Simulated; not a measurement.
# Cu3N (Pm-3m): a series of runs

The runs below take Cu3N through band structure, with LDA, PBE.

Everything below comes from runs of the program. Logs are shortened: lines on timing, memory, paths and dates and some standing lists are left out, and cuts for length are marked.

## 1. The structure

The structure is cubic, space group Pm-3m (No. 221). The conventional cell has a = 3.807 Å, b = 3.807 Å, c = 3.807 Å, α = 90.00°, β = 90.00°, γ = 90.00°. Cu (site symmetry 4/mmm) is surrounded by 2 N at 1.90 Å. N (site symmetry m-3m) has 6 Cu at 1.90 Å as nearest neighbours.

## 2. Band structure, LDA

input.yaml reads:

```yaml
crystal:
  lattice:
    - [3.807, 0.0, 0.0]
    - [0.0, 3.807, 0.0]
    - [0.0, 0.0, 3.807]
  atoms:
    - { symbol: Cu, position: [0.0, 0.0, 0.5] }
    - { symbol: Cu, position: [0.0, 0.5, 0.0] }
    - { symbol: Cu, position: [0.5, 0.0, 0.0] }
    - { symbol: "N", position: [0.0, 0.0, 0.0] }
hamiltonian:
  xc: lda
  pseudopotentials: { kind: paw }
kpoints:
  mp_grid: { grid: [7, 7, 7] }
  band_path:
    path:
      - [[0.0, 0.0, 0.0], [0.0, 0.5, 0.0], [0.5, 0.5, 0.0], [0.0, 0.0, 0.0], [0.5, 0.5, 0.5], [0.0, 0.5, 0.0]]
      - [[0.5, 0.5, 0.0], [0.5, 0.5, 0.5]]
    npoints: 14
scf:
  occupations: { method: fermi_dirac, width: 0.05 }
  n_extra_bands: 10
output:
  forces: true
  stress: true
  eigenvalues: true
  fatbands: true
  write_density: true
  write_potential: true
  elf: true
  volumetric_format: npy
```

Potentials or basis: built-in PAW.

Launch:

```
$ dft run input.yaml --threads 2 --pin off --max-ram 5632MiB --backend cpu --events-out ev --progress --plain --runs-dir out
```

The program printed:

```text
Warning: RAYON_NUM_THREADS=2 ignored (pool sized by the plan → 2); use --threads N
scf.n_extra_bands = 10 over 31 filled bands (N_el = 62.0): the run solves 41 bands
Engine: dft, aarch64-unknown-linux-gnu
Pseudopotentials: kind: paw
Pseudopotential: Cu, paw, valence charge 19, recommended cutoff 420 eV (normal), Cu.paw
Pseudopotential: N, paw, valence charge 5, recommended cutoff 420 eV (normal), N.paw
Functional definition: SPW92
  exchange = slater_x
  correlation = pw_c
Crystal: 4 atoms, lattice volume = 55.176 Å³
Basis set: ecut = 420 eV, 1045 PW (Γ)
Bands: 41, of which v1, the nominal top of the filled ones, is band 31 counted from 1 (30 counted from 0)
Symmetry: 48 space group operations
Space group: Pm-3m (ITA 221), of the structure as read, at distance tolerance 3.8e-5 Å
k-points: 20 of 343
Non-local potential: Cu, projectors of the file, l = 0: 3, l = 1: 2, l = 2: 3, l = 3: 1
Non-local potential: N, projectors of the file, l = 0: 2, l = 1: 2, l = 2: 1
PAW form: soft (Blöchl's): semilocal exchange-correlation on the pseudo side does not see the compensation charge
PAW frozen core: Cu, regenerated for the run's functional, and the local potential with it (the file was generated under x = pbe(κ = 0.804, μ = 0.2195149727645171), c = pbe(β = 0.06672455060314922))
PAW frozen core: N, regenerated for the run's functional, and the local potential with it (the file was generated under x = pbe(κ = 0.804, μ = 0.2195149727645171), c = pbe(β = 0.06672455060314922))
PAW one-centre angular grid: Cu, 590 points (default); XC on 64 Gauss nodes
PAW one-centre angular grid: N, 110 points (default); XC on 64 Gauss nodes
Initial density: superposition of atomic densities (neutral atoms: chi_scale 0, normalization atom), corrected by the library's trained network
Initial wavefunctions: pseudopotential atomic-orbital guess
Functional: x = slater, c = lda
SCF iter   1: F=—  HF=-20039.842686 eV  |F-HF|=—  |Δ(HF+E_count)|=         —  Δρ=1.66e-2  dr2=8.40e-2  ethr=1.77e-3  ⟨swp⟩=5.9  Hψ=3085  notcnv=0  defer=10
preconditioner: auto → Resta (q_TF=auto, 2.782 Å⁻¹)  ε∞=7.9  [insulator: Δε(μ)=0.911 eV  Ē_g=11.706 eV  σ=0.050 eV  W_gap=1.00  n_scr=18 (ndim 8)  ℏωp=30.8 eV  f_vac=0.120  D(μ)=0.00/eV (n_scr^D=0)  ε∞_Penn≈7.9]
SCF iter   2: F=—  HF=-20039.832623 eV  |F-HF|=—  |Δ(HF+E_count)|=   1.01e-2  Δρ=1.01e-2  dr2=3.75e-2  ethr=1.35e-4  ⟨swp⟩=3.0  Hψ=1719  notcnv=0  defer=56
SCF iter   3: F=—  HF=-20039.820880 eV  |F-HF|=—  |Δ(HF+E_count)|=   1.17e-2  Δρ=3.03e-3  dr2=2.19e-3  ethr=6.04e-5  ⟨swp⟩=2.0  Hψ=1206  notcnv=0  defer=56
SCF iter   4: F=—  HF=-20039.820410 eV  |F-HF|=—  |Δ(HF+E_count)|=   4.70e-4  Δρ=1.05e-3  dr2=2.31e-4  ethr=3.54e-6  ⟨swp⟩=1.9  Hψ=1090  notcnv=0  defer=56
SCF iter   5: F=—  HF=-20039.820339 eV  |F-HF|=—  |Δ(HF+E_count)|=   7.07e-5  Δρ=1.66e-4  dr2=1.87e-5  ethr=3.73e-7  ⟨swp⟩=1.0  Hψ=764  notcnv=0  defer=56
SCF iter   6: F=—  HF=-20039.820338 eV  |F-HF|=—  |Δ(HF+E_count)|=   1.41e-6  Δρ=3.98e-5  dr2=9.91e-7  ethr=3.01e-8  ⟨swp⟩=2.3  Hψ=1020  notcnv=0  defer=56
SCF iter   7: F=—  HF=-20039.820338 eV  |F-HF|=—  |Δ(HF+E_count)|=   3.69e-7  Δρ=2.73e-5  dr2=3.55e-7  ethr=1.60e-9  ⟨swp⟩=2.0  Hψ=919  notcnv=0  defer=56
SCF iter   8: F=-20039.820338 eV  HF=-20039.820338 eV  |F-HF|=2.86e-9  |Δ(HF+E_count)|=   2.38e-8  Δρ=8.36e-6  dr2=2.47e-8  ethr=1.61e-10  ⟨swp⟩=10.3  Hψ=5653  notcnv=0
SCF 1 converged in 8 iterations: F = -20039.820338 eV  dr2 = 2.47e-8
NSCF: frozen V_eff on 86 k-points
SCF converged after 8 iterations
Free energy (F): -20039.820338 eV
Harris-Foulkes:  -20039.820338 eV  (|F-HF|=2.86e-9)
Internal energy: -20039.820330 eV  (E = F + TS)
E sigma→0 (E₀):  -20039.820334 eV
Entropy (-TS):   -0.000008 eV (-0.002 meV/atom)
Fermi energy:    11.099780 eV
--- Per-component energies (eV) ---
  E_band       = -1400.264958
  E_kinetic    = 1028.562244
  E_local      = -15431.185144  (includes V_loc(G=0)·N_el)
  E_nonlocal   = 1239.639416
  E_hartree    = 6784.485899
  E_xc         = -322.819575
  E_vxc        = -417.523319  (∫ρ·V_xc dr)
  E_paw        = -4904.871300  (= ΣΔE_a)
  E_vpaw       = -1388.706290  (= ΣTr[D̂ρ^β])
  E_aug_tail   = 0.000763  (compensation charges beyond the density's cutoff)
  E_ewald      = -8435.061658
  E_core_change = 1.429024  (= ΣΔE_core)
  E_smearing   = -0.000008  (= −TS)
  E_closure    = 0.000000  (closes the sum)
  Σ components = -20039.820338   (vs F -20039.820338, Δ=0.00e0)
--- Forces (eV/Å), atoms counted from 1 ---
  atom   1  Cu     0.00000000    -0.00000000     0.00000000
  atom   2  Cu     0.00000000     0.00000000     0.00000000
  atom   3  Cu     0.00000000    -0.00000000    -0.00000000
  atom   4  N     -0.00000000    -0.00000000     0.00000000
  max |Σ_I F_I| component: 1.17e-28 eV/Å
--- Stress (GPa, compression-positive) ---
       -8.801066       0.000000       0.000000
        0.000000      -8.801066       0.000000
        0.000000       0.000000      -8.801066
  P = ⅓ Tr σ = -8.8011 GPa (-88.011 kbar)
--- Band table (eV; the first three rows and the last of 20) ---
  k-point 0: bands = ["-100.9207", "-100.9136", "-100.9136", "-58.9524", "-58.9524", "-58.9524", "-58.6453", "-58.6453", "-58.6453", "-58.6415", "-58.6415", "-58.6415", "-5.8909", "5.5328", "6.0011", "6.0011", "6.0011", "6.9205", "6.9205", "6.9205", "7.3477", "7.3477", "8.2178", "8.2178", "8.4828", "8.4828", "8.4828", "9.0137", "9.0137", "9.0137", "9.0573", "11.8953", "16.0593", "16.0593", "17.3960", "17.3960", "17.3960", "22.9625", "22.9625", "22.9625", "23.5488"]
  k-point 1: bands = ["-100.9204", "-100.9140", "-100.9137", "-58.9523", "-58.9523", "-58.9522", "-58.6457", "-58.6452", "-58.6452", "-58.6418", "-58.6418", "-58.6416", "-5.8137", "5.1286", "5.7925", "5.7925", "5.8552", "6.9415", "7.1241", "7.1241", "7.3582", "7.4341", "8.2196", "8.4609", "8.4830", "8.4847", "8.4847", "9.0059", "9.0137", "9.0711", "9.0711", "12.1155", "15.2303", "16.1814", "17.4938", "17.4938", "18.4027", "21.8823", "22.1581", "22.1581", "24.1073"]
  k-point 2: bands = ["-100.9196", "-100.9148", "-100.9137", "-58.9520", "-58.9520", "-58.9516", "-58.6464", "-58.6449", "-58.6449", "-58.6424", "-58.6424", "-58.6416", "-5.6294", "4.0524", "5.4840", "5.4840", "6.2309", "6.9911", "7.3497", "7.3980", "7.3980", "7.6605", "8.2216", "8.4092", "8.4884", "8.4884", "8.5576", "8.8614", "9.0139", "9.2331", "9.2331", "12.4365", "14.4141", "16.5672", "17.7393", "17.7393", "20.1013", "20.1122", "20.9293", "20.9293", "25.2545"]
  k-point 19: bands = ["-100.9162", "-100.9159", "-100.9159", "-58.9889", "-58.9321", "-58.9321", "-58.6605", "-58.6603", "-58.6603", "-58.6283", "-58.6283", "-58.6281", "-4.5855", "3.0569", "3.0569", "3.0762", "7.2453", "7.7433", "7.7812", "7.7812", "7.8418", "7.8418", "7.8863", "8.6396", "8.6396", "8.8292", "8.8292", "8.9752", "10.0068", "10.5834", "10.5834", "12.1632", "12.1632", "12.3342", "17.4662", "18.1290", "18.6223", "18.6223", "22.2957", "27.4399", "27.4399"]
```

Wall time 6.8 s (2 threads of Arm Neoverse V1, shared host); peak memory 0.36 GiB.

What came out:

| Quantity | Value |
| --- | --- |
| Free energy | -20039.8203 eV |
| Pressure | -8.8 GPa |
| Band gap along the path | 0.19 eV, indirect (least direct gap 0.72 eV) |

Levels at the corners of the path, in eV from the valence-band top:
| point | band 28 | band 29 | band 30 | band 31 | band 32 | band 33 | band 34 | band 35 |
| --- | --- | --- | --- | --- | --- | --- | --- | --- |
| Γ | -1.82 | -1.82 | -1.82 | -1.77 | 1.06 | 5.23 | 5.23 | 6.56 |
| X | -2.18 | -1.82 | -1.41 | -1.41 | 1.60 | 3.36 | 6.64 | 7.19 |
| M | -2.13 | -1.07 | -1.07 | -0.68 | 0.19 | 3.52 | 4.84 | 4.84 |
| Γ | -1.82 | -1.82 | -1.82 | -1.77 | 1.06 | 5.23 | 5.23 | 6.56 |
| R | -1.86 | 0.00 | 0.00 | 0.00 | 0.78 | 0.78 | 0.78 | 6.22 |
| X | -2.18 | -1.82 | -1.41 | -1.41 | 1.60 | 3.36 | 6.64 | 7.19 |
| M | -2.13 | -1.07 | -1.07 | -0.68 | 0.19 | 3.52 | 4.84 | 4.84 |
| R | -1.86 | 0.00 | 0.00 | 0.00 | 0.78 | 0.78 | 0.78 | 6.22 |

Caveat: the PAW data sets come from PBE, with cores solved anew for the run's functional, which leaves a small shift of forces and pressure.

## 3. Band structure, PBE

input.yaml: that of step 2 with these lines changed.

```diff
@@ -11,3 +11,3 @@
 hamiltonian:
-  xc: lda
+  xc: pbe
   pseudopotentials: { kind: paw }
@@ -28,5 +28 @@
   fatbands: true
-  write_density: true
-  write_potential: true
-  elf: true
-  volumetric_format: npy
```

Potentials or basis: built-in PAW.

Launch:

```
$ dft run input.yaml --threads 2 --pin off --max-ram 5632MiB --backend cpu --events-out ev --progress --plain --runs-dir out
```

It took 6.4 s on 2 threads of Arm Neoverse V1, shared host; peak memory 0.35 GiB.

The run converged. Its results:

```
Free energy             : -20258.3340 eV
Pressure                : 1.8 GPa
Band gap along the path : 0.18 eV, indirect (least direct gap 0.71 eV)
```

Levels at the corners of the path, in eV from the valence-band top:
```tsv
point	band 29	band 30	band 31	band 32	band 33	band 34
Γ	-1.82	-1.82	-1.77	1.01	5.28	5.28
X	-1.82	-1.42	-1.42	1.57	3.33	6.76
M	-1.07	-1.07	-0.69	0.18	3.54	4.83
Γ	-1.82	-1.82	-1.77	1.01	5.28	5.28
R	0.00	0.00	0.00	0.77	0.77	0.77
X	-1.82	-1.42	-1.42	1.57	3.33	6.76
M	-1.07	-1.07	-0.69	0.18	3.54	4.83
R	0.00	0.00	0.00	0.77	0.77	0.77
```
